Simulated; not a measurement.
# SnS: the cost of one run

Program: an electronic-structure code. Level of theory: DFT PBE+D3(BJ), scalar-relativistic, plane waves, PAW. These are calculated values, not measurements.

The COD cell was measured well above room temperature, so it is larger than a cold one.

5 further runs of the same task are left out: 5 set aside as unsound or not needed.

**1. Starting point**

It takes space group Cmcm (No. 63, orthorhombic). The conventional cell has a = 4.055 Å, b = 11.346 Å, c = 4.061 Å, α = 90.00°, β = 90.00°, γ = 90.00°. Sn (site symmetry m2m) is surrounded by 5 S at 2.60 to 2.88 Å. Around S (site symmetry m2m) lie 5 Sn at 2.60 to 2.88 Å.

Structure file:

```cif
data_structure
_symmetry_space_group_name_H-M 'Cmcm'
_symmetry_Int_Tables_number 63
_cell_length_a 4.0547
_cell_length_b 11.3462
_cell_length_c 4.0610
_cell_angle_alpha 90.000
_cell_angle_beta 90.000
_cell_angle_gamma 90.000
_cell_volume 186.83
loop_
_atom_site_label
_atom_site_type_symbol
_atom_site_symmetry_multiplicity
_atom_site_Wyckoff_symbol
_atom_site_fract_x
_atom_site_fract_y
_atom_site_fract_z
_atom_site_occupancy
Sn1 Sn 4 c 0.50000 0.62315 0.25000 1
S1 S 4 c 0.50000 0.85221 0.25000 1
```

This cell was relaxed beforehand with the same method: volume 23.35 Å³/atom, gap on the mesh 0.17 eV.

**2. The cell under 8 GPa**

What is minimised here is the enthalpy; the energy can go up as the cell is squeezed.

The input, input.yaml:

```yaml
crystal:
  lattice:
    - [2.0273515563, -5.6730956472, 0.0]
    - [2.0273515563, 5.6730956472, 0.0]
    - [0.0, 0.0, 4.0610387543]
  atoms:
    - { symbol: Sn, position: [0.8768520652, 0.1231479348, 0.25] }
    - { symbol: Sn, position: [0.1231479348, 0.8768520652, 0.75] }
    - { symbol: S, position: [0.6477900745, 0.3522099255, 0.25] }
    - { symbol: S, position: [0.3522099255, 0.6477900745, 0.75] }
basis:
  ecutwfc: 420
kpoints:
  mp_grid: { grid: [10, 10, 10] }
hamiltonian:
  xc: pbe
  dispersion: d3bj
scf:
  occupations: { method: gaussian, width: 0.02 }
output:
  forces: true
  stress: true
  eigenvalues: true
relax:
  adjacent_minimum: "off"
  f_tol: 0.001
  max_steps: 60
  cell: { stress_tol: 0.02, p_target: 8.0 }
```

Started as:

```console
dft run input.yaml --threads 2 --pin off --max-ram 7168MiB --backend cpu --events-out ev --progress --plain --runs-dir out
```

What time and memory should one allow on 2 threads of AMD EPYC 9R45 (Zen 5), shared host?

About 36 s, with a peak of 0.72 GiB.
